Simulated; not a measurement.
**InGa3N4: pressure coefficient of the gap from its deformation potential**

These are results of an electronic-structure code, DFT PBEsol, scalar-relativistic, plane waves, PAW, not measurements. Cutoff 420 eV, mesh 12×12×4 in the first runs.

The relaxed cell is P3m1 with a = 3.264 Å, c = 10.713 Å. An equation of state gives B0 = 168.8 GPa at V0 = 12.356 Å³/atom, and gaps on the k mesh of 0.784 eV at 11.985 Å³/atom, 0.683 eV at 12.356 Å³/atom, 0.580 eV at 12.726 Å³/atom.

Q: Predict dE_g/dP at zero pressure, and compare with cells relaxed under pressure.

A: A parabola in ln V through the three points has the slope a = dE_g/d ln V = -3.40 eV at V0. Since dP = −B d ln V, dE_g/dP = −a/B = 20.2 meV/GPa. Separate runs under pressure gave gaps (over the zone) of 0.662 eV at -1.02 GPa, 0.683 eV at 0.00 GPa, 0.703 eV at 1.02 GPa, a slope of 20.4 meV/GPa at zero. The two routes agree within 0.3 meV/GPa. Compression widens this gap. Pressure coefficients of semilocal functionals are as a rule better than their gaps.

Run times: 18 of the runs behind this (inputs of 8 atoms) took 9.8 s to 1.8 min of wall time each (median 26 s), on 2 to 4 threads of Arm Neoverse V1 or Intel Xeon 6975P-C (Granite Rapids). The hosts were shared with other jobs. The program was a development build.
